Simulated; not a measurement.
# ZrCo3B2: the cost of one run

Method: DFT PBE, PAW, plane waves, scalar-relativistic.

## (1) Starting point

Symmetry: P6/mmm, No. 191, hexagonal system. The conventional cell has a = 4.863 Å, b = 4.863 Å, c = 3.043 Å, α = 90.00°, β = 90.00°, γ = 120.00°. Zr (site symmetry 6/mmm) is surrounded by 6 B at 2.81 Å and 12 Co at 2.87 Å and 2 Zr at 3.04 Å. Co (site symmetry mmm) is surrounded by 4 B at 2.07 Å. Around B (site symmetry -6m2) lie 6 Co at 2.07 Å and 3 Zr at 2.81 Å.

As a file:

```cif
data_structure
_symmetry_space_group_name_H-M 'P 1'
_symmetry_Int_Tables_number 1
_cell_length_a 4.8630
_cell_length_b 4.8630
_cell_length_c 3.0430
_cell_angle_alpha 90.000
_cell_angle_beta 90.000
_cell_angle_gamma 120.000
_cell_volume 62.32
loop_
_atom_site_label
_atom_site_type_symbol
_atom_site_fract_x
_atom_site_fract_y
_atom_site_fract_z
_atom_site_occupancy
Zr1 Zr 0.00000 0.00000 0.00000 1
Co1 Co 0.50000 0.00000 0.50000 1
Co2 Co 0.50000 0.50000 0.50000 1
Co3 Co 0.00000 0.50000 0.50000 1
B1 B 0.33333 0.66667 0.00000 1
B2 B 0.66667 0.33333 0.00000 1
```

Atoms are counted from 1 in the order of input.yaml (B6 and so on).

The first starts: parallel moments, plain SCF; opposed moments +-+, plain SCF; no spin polarisation; spin on, no moments given (the program may seed its own), plain SCF. Further starts follow from what these give.

A plain SCF has the search for lower states switched off and ends at the first converged state. Ends within 0.2 meV/atom and 0.1 μB count as one state.

The total moment includes the space between the atomic spheres.

## (2) Parallel moments, plain SCF

Input file input.yaml:

```yaml
crystal:
  lattice:
    - [4.86299933, 0.0, 0.0]
    - [-2.43149967, 4.21148096, 0.0]
    - [0.0, 0.0, 3.043]
  atoms:
    - { symbol: Zr, position: [0.0, 0.0, 0.0] }
    - { symbol: Co, position: [0.5, 0.0, 0.5], spin: 3.0 }
    - { symbol: Co, position: [0.5, 0.5, 0.5], spin: 3.0 }
    - { symbol: Co, position: [0.0, 0.5, 0.5], spin: 3.0 }
    - { symbol: B, position: [0.33333333, 0.66666667, 0.0] }
    - { symbol: B, position: [0.66666667, 0.33333333, 0.0] }
magnetization:
  spin_polarized: true
hamiltonian:
  xc: pbe
  pseudopotentials: { kind: paw }
basis:
  ecutwfc: 420
kpoints:
  mp_grid: { grid: [5, 5, 7] }
scf:
  occupations: { method: fermi_dirac, width: 0.05 }
  lower_state_search: "off"
output:
  forces: true
  stress: true
  write_density: true
  write_potential: true
  elf: true
  volumetric_format: npy
```

Command:

```console
$ dft run input.yaml --threads 2 --pin off --max-ram 5120MiB --backend cpu --events-out ev --progress --plain --runs-dir out
```

What time and memory should one allow on 2 threads of Arm Neoverse V2, shared host?

About 10 s, with a peak of 0.42 GiB.
